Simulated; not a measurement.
**CaSiAu: what symmetry allows forces and stress to be**

```
Ca Si Au
1.0
     4.51978    0.00000    0.00000
    -2.25989    3.91425    0.00000
     0.00000    0.00000    3.88103
Ca Si Au
1 1 1
Direct
  0.33333 0.66667 0.99674
  0.00000 0.00000 0.51051
  0.66667 0.33333 0.49275
```

Theory: DFT PBE, scalar-relativistic, plane waves, PAW.

Plane waves to 420 eV, a k mesh through Γ of 12×12×10 on the computed 3-atom cell and Gaussian smearing (0.10 eV); no spin polarisation.

This distorted cell has space group P3m1, with 6 operations.

Task: Without a calculation: in which directions can each atom feel a force?

Result: A force must be left unchanged by every operation that keeps its atom in place, so it lies in the space that those operations leave fixed. Atoms that the group maps onto each other feel forces of one size.
```json
{"atom": "Ca1", "site symmetry": "3m.", "operations at the site": "6", "equivalent to atom": "1", "allowed force (Cartesian)": "along (0.00, 0.00, 1.00)"}
{"atom": "Si2", "site symmetry": "3m.", "operations at the site": "6", "equivalent to atom": "2", "allowed force (Cartesian)": "along (0.00, 0.00, 1.00)"}
{"atom": "Au3", "site symmetry": "3m.", "operations at the site": "6", "equivalent to atom": "3", "allowed force (Cartesian)": "along (0.00, 0.00, 1.00)"}
```

That leaves 3 independent force components of 9, tied by 1 condition that the forces sum to zero, so 2 remain. A relaxation in this cell that keeps the symmetry moves the atoms in these directions alone.

Task: And the stress tensor?

Result: It must be invariant under the point group, which leaves 2 independent components: yz, xz, xy vanish; xx = yy.

Task: Do the computed values obey this?

Result: Yes. Forces (eV/Å):
```
Ca1  0.000  0.000  0.052
Si2  0.000  0.000 -0.182
Au3  0.000  0.000  0.129
```

Stress (GPa, compression positive, xx yy zz yz xz xy): -5.79 -5.79 -2.66 0.00 0.00 0.00. The program imposes the same operations on density, forces and stress, so this confirms the analysis and is no independent test of the calculation.

Spin–orbit coupling is left out, which can shift energies with elements as heavy as these.

The PBE single point behind this (3 atoms in its input) took 16 s of wall time on one thread (processor not recorded). The program was a development build.
